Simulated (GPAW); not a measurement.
Input of a GPAW 26.7.0 run:

The input run.py:

```python
from ase import Atoms
from ase.calculators.mixing import SumCalculator
from ase.filters import FrechetCellFilter
from ase.io import write
from ase.optimize import FIRE
from dftd3.ase import DFTD3
from gpaw import GPAW, PW

atoms = Atoms(['Se', 'Se', 'Se'],
              cell=[[4.3662, 0.0, 0.0],
                    [-2.1831, 3.781240118, 0.0],
                    [0.0, 0.0, 4.9536]],
              scaled_positions=[[0.7746, 0.7746, 0.0],
                                [0.0, 0.2254, 0.6666666667],
                                [0.2254, 0.0, 0.3333333333]],
              pbc=True)

calc = GPAW(mode=PW(600),
            xc='PBE',
            kpts={'size': (7, 7, 6), 'gamma': True},
            occupations={'name': 'fermi-dirac', 'width': 0.05},
            nbands=19,
            convergence={'density': 1e-05, 'forces': 0.0001},
            maxiter=150,
            txt='gpaw.txt')
atoms.calc = SumCalculator([calc, DFTD3(method='pbe', damping='d3bj')])
opt = FIRE(FrechetCellFilter(atoms), trajectory='relax.traj', logfile='-')
done = opt.run(fmax=0.05, steps=60)
calc.write('gs.gpw')
write('result.traj', atoms)
print('Converged:', done)
print('Cell:', atoms.cell.cellpar().round(4))
print('Volume:', round(atoms.get_volume(), 4))
print(atoms.get_scaled_positions().round(5))
```

Potentials or basis: GPAW PAW data sets (gpaw-data 1.2.1), pw.

Run with:

```sh
$ OMP_NUM_THREADS=1 python run.py
```

Question: Predict the space group after relaxing (to 0.05 Å).

Answer: P3_121 (No. 152).

Question: Estimate the dispersion energy per atom.

Answer: -0.354 eV.

Question: What does it give for the band gap on the k mesh?

Answer: 0.90 eV, indirect (least direct gap 1.24 eV).

Forces in eV/Å, atoms in the order of the input:
```
Se   0.020  0.034  0.000
Se   0.020 -0.034  0.000
Se  -0.039  0.000  0.000
```

Caveat: the real-space grid changes only in steps as the cell moves; an odd mesh through Γ misses points on the zone boundary, where band edges often lie.

Cost: the PBE+D3(BJ) cell relaxation behind this (3 atoms in its input) took 13 min of wall time on one thread of Arm Neoverse V2. The host was shared, so the time is rough.
